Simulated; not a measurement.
Crystal: TaF3.

```xyz
4
Lattice="3.9012 0.0000 0.0000 0.0000 3.9012 0.0000 0.0000 0.0000 3.9012" Properties=species:S:1:pos:R:3 pbc="T T T"
Ta    0.0000    0.0000    0.0000
F     0.0000    0.0000    1.9506
F     0.0000    1.9506    0.0000
F     1.9506    0.0000    0.0000
```

```yaml
Program: an electronic-structure code
Task: relaxation of cell and atoms
Functional: BLYP
Dispersion: D3(BJ)
Potentials_or_basis: built-in PAW
Cutoff: "420 eV (not typed: the program's choice for these potentials)"
k_mesh: 7 × 7 × 7
Occupations: fermi-dirac, width 0.05 eV
Spin: no spin polarisation
```

At the start: volume 14.84 Å³/atom.

Problem. How do energy, volume and symmetry change on relaxing?

Solution. It ends after 10 steps and the volume is 17.63 Å³/atom (+18.8 %); space group Pm-3m (No. 221, to 0.05 Å).

The path:
```csv
step,energy change (eV),largest force (eV/Å),volume (Å³)
1,0.0000,0.0000,59.37
2,-0.6660,0.0000,68.05
3,-0.6682,0.0000,68.83
4,-0.6678,0.0000,68.96
5,-0.7723,0.0000,68.96
6,-0.7777,0.0000,70.19
7,-0.7767,0.0000,70.47
8,-0.7845,0.0000,70.47
9,-0.7843,0.0000,70.52
10,-0.7843,0.0000,70.52
```

Final structure:
```
Ta F
1.0
     4.13154    0.00000    0.00000
     0.00000    4.13154    0.00000
     0.00000    0.00000    4.13154
Ta F
1 3
Direct
  0.00000 0.00000 0.00000
  0.00000 0.00000 0.50000
  0.00000 0.50000 0.00000
  0.50000 0.00000 0.00000
```

Caveat: the volume moved by over 15 %; the plane-wave basis is chosen anew once the cell has moved, so the energies of steps on either side of that aren't comparable; the pressure holds a Pulay correction of +0.7 GPa for the finite cutoff; the volume moved by +19 % from the deposited cell, more than functionals usually miss; pairwise dispersion overbinds metals, which lowers pressure and volume; the PAW data sets come from PBE, with cores solved anew for the run's functional, which leaves a small shift of forces and pressure.

Timing: a run of the BLYP+D3(BJ) cell relaxation behind this (4 atoms in its input) needed 15 s (wall time) on one thread of Intel Xeon at 2.3 GHz, with a peak memory of 0.37 GiB. Command: `dft run input.yaml --threads 1 --pin off --max-ram 3584MiB --backend cpu --events-out ev --progress --plain --runs-dir out`. The host was shared, so the time is rough. The program was a development build.
